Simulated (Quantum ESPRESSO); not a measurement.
Crystal: InP.

```
CELL_PARAMETERS angstrom
0.00000 2.93050 2.93050
2.93050 0.00000 2.93050
2.93050 2.93050 0.00000
ATOMIC_POSITIONS crystal
In 0.02586 0.98366 0.99763
P 0.73360 0.75904 0.76352
```

The cell isn't the ideal one: atoms moved at random, drawn with an rms of 0.1 Å.

* Program: Quantum ESPRESSO 7.5
* Task: Berry-phase polarisation
* Functional: RPBE
* Potentials or basis: PseudoDojo 0.4.1 SR PBE standard
* Cutoff: 952 eV
* Density cutoff: 3810 eV
* k mesh: 7 × 7 × 7
* Occupations: fermi-dirac, width 0.05 eV
* Spin: no spin polarisation
* Mixing beta: 0.5
* Most SCF iterations: 120
* SCF threshold: 4e-10 Ry
* k points per string: 14 × 14 × 14

The first run showed a gap, so the response started from a second, tighter run with fixed occupations.

**Question.** What formal polarisation does the Berry-phase calculation give along the three lattice vectors?

**Answer.** -0.190, -0.417, -0.384 C/m², each defined up to a quantum of 1.319, 1.319, 1.319 C/m², that is -0.144, -0.316, -0.291 of the quanta. A formal value alone isn't measurable: only its change along an insulating path is.

Berry phases in units of 2π:
| direction | ionic | electronic | their sum is defined modulo |
| --- | --- | --- | --- |
| a1 | 0.004 | -0.148 | 1 |
| a2 | -0.417 | 0.101 | 1 |
| a3 | -0.213 | -0.078 | 1 |

Caveat: spin-orbit coupling is left out, which moves the levels of the heavy elements.

The Quantum ESPRESSO run behind this (2 atoms in its input) took 10 min (wall time) on one thread of Arm Neoverse V2. The host was shared with other jobs, which can slow a run.
